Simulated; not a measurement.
## LaMg: stiffness from a series of strains

```yaml
crystal:
  lattice:
    - [3.96500, 0.00000, 0.00000]
    - [0.00000, 3.96500, 0.00000]
    - [0.00000, 0.00000, 3.96500]
  atoms:
    - { symbol: La, position: [0.50000, 0.50000, 0.50000] }
    - { symbol: Mg, position: [0.00000, 0.00000, 0.00000] }
```

Atoms are numbered in the order listed.

The geometry is COD entry 9008820, unchecked; take it as a test cell.

No spin–orbit coupling, which matters for the heavy atoms here.

Computed with an electronic-structure code, DFT, LDA, all-electron LAPW, scalar-relativistic.

Numerical set-up: a Γ-centred 10×10×10 k mesh, Fermi–Dirac smearing of 0.08 eV, basis error target 0.25 meV/atom, no spin polarisation.

The strain is applied along the Cartesian axes of the cell as listed (the other components stay zero). Fractional coordinates are held (clamped ions).

σ is the change of stress from the unstrained cell, whose pressure is -2.71 GPa (positive in compression); in σ tension is positive, so slopes are stress–strain coefficients at that pressure. In a metal the k mesh adds noise.

Only quantities that a quadratic follows smoothly over the whole series are listed; rougher ones are left out.

| εxx = εyy | σzz (GPa) | σxx (GPa) |
| --- | --- | --- |
| -0.0200 | -1.04 | -1.38 |
| -0.0100 | -0.50 | -0.66 |
| 0.0000 | 0.00 | 0.00 |
| 0.0200 | 0.86 | 1.16 |

Problem. Fit the series and read off the stiffness at zero strain.

Solution. Least-squares fits y = p0 + p1 x + p2 x² to the rows give σzz (GPa): p1 = 47.5, p2 = -220; σxx (GPa): p1 = 63.5, p2 = -280. So 2 C12 = 48 GPa and C11 + C12 = 63 GPa.

Problem. One run, at εxx = εyy = 0.0100, is withheld. Predict its row.

Solution. The fits give 0.45, 0.61; the run gave 0.45, 0.61.

Cost: 5 timed runs behind this (inputs of 2 atoms) took 17 to 24 s of wall time each (median 24 s), on one thread of Arm Neoverse V2 or Intel Xeon Platinum 8375C (Ice Lake). Launch command: `dft run input.yaml --threads 1 --pin off --max-ram 3072MiB --backend cpu --events-out ev --progress --plain --runs-dir out`. The hosts were shared with other jobs. The program was a development build.
